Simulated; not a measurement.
# Lu: the effect of target pressure

The system is Lu.

```
Lu
1.0
     3.50310    0.00000    0.00000
    -1.75155    3.03377    0.00000
     0.00000    0.00000    5.55090
Lu
2
Cartesian
  1.7516 1.0113 4.1632
  0.0000 2.0225 1.3877
```

Alike in all runs:

```yaml
Program: an electronic-structure code
Task: relaxation of cell and atoms
Functional: r2SCAN
Potentials_or_basis: built-in PAW
Cutoff: "500 eV (not typed: the program's choice for these potentials)"
k_mesh: 9 × 9 × 5
Occupations: fermi-dirac, width 0.05 eV
Spin: no spin polarisation
```

Each run relaxes the cell or the atoms first.

```tsv
target pressure	relaxed volume (Å³/atom)
0 GPa	29.09
2 GPa	?
5 GPa	26.50
10 GPa	24.66
20 GPa	21.95
30 GPa	20.11
```

Question: What does the run with target pressure 2 GPa give?

Answer: Relaxed volume 27.93 Å³/atom.

Worked out: In Murnaghan's law V^(-B') rises as a straight line in P. The other rows fit best with B' = 2.6, V0 = 29.06 Å³/atom and B0 = 49 GPa, which gives 27.95 Å³/atom at 2 GPa, against the run's 27.93.

Caveats: the plane-wave basis is chosen anew once the cell has moved, so the energies of steps on either side of that aren't comparable; the PAW data sets come from PBE, with cores solved anew for the run's functional, which leaves a small shift of forces and pressure; the volume moved by over 15 % (some runs).

Run times: 6 timed runs behind this (r2SCAN cell relaxation; inputs of 2 atoms) needed 22 to 44 s of wall time each (median 34 s), on 2 threads of Arm Neoverse V2. Launch command: `dft run input.yaml --threads 2 --pin off --max-ram 5632MiB --backend cpu --events-out ev --progress --plain --runs-dir out`. The hosts were shared, so the times are rough. The program was a development build.
